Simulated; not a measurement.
## Strain response of AlGaN₂

Computed with an electronic-structure code, DFT LDA, scalar-relativistic, plane waves, PAW. Settings: 420 eV cutoff, 12×12×6 k-mesh, Gaussian smearing of 0.02 eV, no spin polarisation.

Reference structure (relaxed):

```yaml
crystal:
  lattice:
    - [3.11940, 0.00000, 0.00000]
    - [-1.55970, 2.70148, 0.00000]
    - [0.00000, 0.00000, 5.05209]
  atoms:
    - { symbol: Al, position: [0.00000, 0.00000, 0.99952] }
    - { symbol: Ga, position: [0.66667, 0.33333, 0.49720] }
    - { symbol: N, position: [0.66667, 0.33333, 0.11284] }
    - { symbol: N, position: [0.00000, 0.00000, 0.62684] }
```

Deformation: all cell vectors scaled alike, the atoms relaxed, all within the symmetry that the strain leaves. Energies are extrapolated to zero smearing. Gaps are Kohn–Sham gaps over the whole zone.

| strain (%) | ΔE (meV/atom) | a (Å) | b (Å) | c (Å) | gap (eV) |
| --- | --- | --- | --- | --- | --- |
| -6.0 | 269.9 | 2.932 | 2.932 | 4.749 | 4.45 |
| -4.0 | 112.5 | 2.995 | 2.995 | 4.850 | 3.99 |
| -2.0 | 26.4 | 3.057 | 3.057 | 4.951 | 3.53 |
| +0.0 | 0.0 | 3.119 | 3.119 | 5.052 | 3.09 |
| +2.0 | 23.3 | 3.182 | 3.182 | 5.153 | 2.65 |
| +4.0 | 87.6 | 3.244 | 3.244 | 5.254 | 2.23 |
| +6.0 | 185.6 | 3.307 | 3.307 | 5.355 | 1.83 |

(1) What stiffness (1/V) d²E/dε² at zero strain does a cubic fit over all points give?

(2) How fast does the gap move with strain on either side?

Results:

(1) A cubic fit gives (1/V) d²E/dε² = 1907 GPa at zero strain (nine times the bulk modulus at fixed shape).

(2) -223 meV per percent on the compressed side and -217 meV per percent on the stretched side; it is direct at -2.0 %, direct at zero and direct at +2.0 %.

Time and hardware: 14 of the runs behind this (inputs of 4 atoms) needed 9.5 to 27 s of wall time each (median 16 s), on one thread of Intel Xeon at 2.5 GHz (Skylake/Cascade Lake) or virtual AMD Turin (Zen 5). Of these: LDA single point, 12 s; LDA relaxation (6 runs), 18 to 27 s each. Launch command: `dft run input.yaml --threads 1 --pin off --max-ram 2560MiB --backend cpu --events-out ev --progress --plain --runs-dir out`. Each time covers all that its run computed. The hosts were shared, and the program was a development build.
